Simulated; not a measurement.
Settings and field gradients in YVO4

Cell: a structure deposited in the COD, atoms as given.

```cif
data_YVO4
_symmetry_space_group_name_H-M 'I4_1/amd:1'
_symmetry_Int_Tables_number 141
_cell_length_a 7.1200
_cell_length_b 7.1200
_cell_length_c 6.2890
_cell_angle_alpha 90.000
_cell_angle_beta 90.000
_cell_angle_gamma 90.000
loop_
_atom_site_label
_atom_site_type_symbol
_atom_site_symmetry_multiplicity
_atom_site_Wyckoff_symbol
_atom_site_fract_x
_atom_site_fract_y
_atom_site_fract_z
Y Y 4 a 0.0000 0.5000 0.2500
V V 4 b 0.0000 0.0000 0.5000
O O 16 h 0.0000 0.1852 0.3251
```

One atom of each set is listed; the run and its k-mesh use a cell of 12 atoms with edges of 5.94, 5.94, 5.94 Å.

Reference run. Level of theory: DFT, PBE, plane waves and PAW, scalar-relativistic, 420 eV cutoff, Γ-centred 5×5×5 k-points, Fermi–Dirac smearing 0.02 eV.

It gives V_zz (10²¹ V/m²) Y 4.75 (η 0.00), V -3.94 (η 0.00), O 1.81 (η 0.95). Each of these runs changes the input as listed (caps on SCF iterations aside):

A. hamiltonian.xc: pbe → pbesol; scf.algorithm: not typed → density_mixing; scf.occupations.method: fermi_dirac → cold; scf.occupations.width: 0.02 → 0.005
B. scf.eigensolver.kind: not typed → davidson; basis.precision: not typed → f64; kpoints.mp_grid.shift: not typed → [0.5, 0.5, 0.5]

**Question.** How does each run end, and how far do the gradients move?

**Answer.** 

```
run   Y V_zz (η)    V V_zz (η)    O V_zz (η)  largest change of a gradient tensor, all atoms                                                                           note
  A  4.86 (0.00)  -3.89 (0.00)  -1.66 (0.96)                                            0.19  converged; another functional; on O the largest value lies along another axis
  B  4.75 (0.00)  -3.94 (0.00)   1.81 (0.95)                                            0.00                                                                      converged
```

Run A moves them most, on O (V_zz from 1.81 to -1.66).

In run A the shift comes from hamiltonian.xc: the other keys steer the path to self-consistency or leave the density as it is (the gap is far wider than the smearing).

On the reference run: Without spin–orbit coupling (the program notes it for Y) the gradients can shift by some per cent, and by up to a factor of two, as the program warns.

Cost: 3 timed runs behind this (inputs of 12 atoms) needed 17 to 19 s of wall time each, on one thread of Arm Neoverse V1. Launch command: `dft run input.yaml --threads 1 --pin off --max-ram 2560MiB --backend cpu --events-out ev --progress --plain --runs-dir out`. The hosts were shared, and the program was a development build.
